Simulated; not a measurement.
**Calculated ⁶⁷Zn nuclear quadrupole resonance for ZnCdGa₄S₈**

Cell: a computed structure from the Materials Project (it need not be an observed phase), taken as it stands.

```cif
data_ZnCdGa4S8
_symmetry_space_group_name_H-M 'P-4'
_symmetry_Int_Tables_number 81
_cell_length_a 5.5105
_cell_length_b 5.5105
_cell_length_c 10.4121
_cell_angle_alpha 90.000
_cell_angle_beta 90.000
_cell_angle_gamma 90.000
loop_
_atom_site_label
_atom_site_type_symbol
_atom_site_symmetry_multiplicity
_atom_site_Wyckoff_symbol
_atom_site_fract_x
_atom_site_fract_y
_atom_site_fract_z
Zn Zn 1 d 0.5000 0.5000 0.5000
Cd Cd 1 a 0.0000 0.0000 0.0000
Ga3 Ga 1 c 0.5000 0.5000 0.0000
Ga4 Ga 1 b 0.0000 0.0000 0.5000
Ga5 Ga 2 g 0.0000 0.5000 0.2536
S7 S 4 h 0.2437 0.7551 0.3725
S8 S 4 h 0.7329 0.2688 0.8624
```

One atom of each set is listed.

All values are calculated (DFT, r2SCAN, plane waves and PAW, scalar-relativistic, 500 eV cutoff, Γ-centred 5×5×3 k-points, Fermi–Dirac smearing 0.02 eV), not measured.

⁶⁷Zn: I = 5/2, Q = 122.0 mb (year-2017 value). Static lattice, zero field.

Q: The simulated lines lie at 0.857, 1.71 MHz. What are |C_Q|, η and |V_zz| at Zn?

A: For I = 5/2 and η = 0 the lines are 3|C_Q|/20 and twice that; η pulls their ratio below 2. Here |C_Q| = 5.72 MHz, η = 0.00 and |V_zz| = 1.94 × 10²¹ V/m². The calculation gives V_zz positive; the lines don't show the sign. The site has 4 S at 2.39 Å.

An axis of threefold or higher order runs through Zn, so V_zz lies along it and η is zero.

With these PAW files V_zz is typically within 2 to 3 % of all-electron values, but misses above 10 % occur on Zn.

Cost: the run behind this (14 atoms in its input) needed 2.1 min on one thread of Arm Neoverse V1. The command was `dft run input.yaml --threads 1 --pin off --max-ram 2560MiB --backend cpu --events-out ev --progress --plain --runs-dir out`. The host was shared, so the time is rough. The program was a development build.
